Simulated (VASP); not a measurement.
NiH: single point with PBE

Crystal: NiH.

```xyz
2
Lattice="0.0000 1.8387 1.8387 1.8387 0.0000 1.8387 1.8387 1.8387 0.0000" Properties=species:S:1:pos:R:3 pbc="T T T"
Ni    0.0000    0.0000    0.0000
H     1.8387    1.8387    1.8387
```

The cell comes from a database or a generator and needn't be the stable form of this composition.

```json
{
  "Program": "VASP 6.6.1",
  "Task": "single point",
  "Functional": "PBE",
  "Potentials or basis": "VASP PAW PBE potentials, release 64 (Ni, H)",
  "Cutoff": "520 eV",
  "k mesh": "12 × 12 × 12",
  "Occupations": "gaussian, width 0.1 eV",
  "Spin": "collinear spin, ferromagnetic start",
  "Starting moments": "[1.0, 0.0] μB",
  "Further INCAR settings": "ALGO = Normal; EDIFF = 1e-06; NBANDS = 16"
}
```

* Pressure: 7.8 GPa
* Band gap on the k mesh: none (metal or under the smearing width)
* Net moment: 0.00 μB per cell
* Valence electrons inside the program's atomic spheres: Ni 9.46; H 0.54

Levels at points of the mesh, in eV from the Fermi level:
Spin up:
| k point | band 3 | band 4 | band 5 | band 6 | band 7 | band 8 | band 9 | band 10 |
| --- | --- | --- | --- | --- | --- | --- | --- | --- |
| (0.00, 0.00, 0.00) | -2.11 | -2.11 | -1.25 | -1.25 | 14.87 | 21.25 | 21.34 | 21.34 |
| (0.50, 0.00, 0.00) | -2.35 | -2.35 | -0.53 | -0.53 | 3.81 | 12.80 | 20.87 | 20.87 |
| (0.50, 0.50, 0.00) | -0.60 | -0.30 | -0.30 | 0.35 | 3.74 | 11.01 | 11.01 | 14.34 |
Spin down:
```csv
k point,band 4,band 5,band 6,band 7,band 8,band 9
"(0.00, 0.00, 0.00)",-2.11,-1.25,-1.25,14.87,21.25,21.34
"(0.50, 0.00, 0.00)",-2.35,-0.53,-0.53,3.81,12.80,20.87
"(0.50, 0.50, 0.00)",-0.30,-0.30,0.35,3.74,11.01,11.01
```

Run time: 38 s on 1 thread of Intel(R) Xeon(R) Platinum 8488C (Sapphire Rapids), on a shared host, peak memory 0.14 GiB.
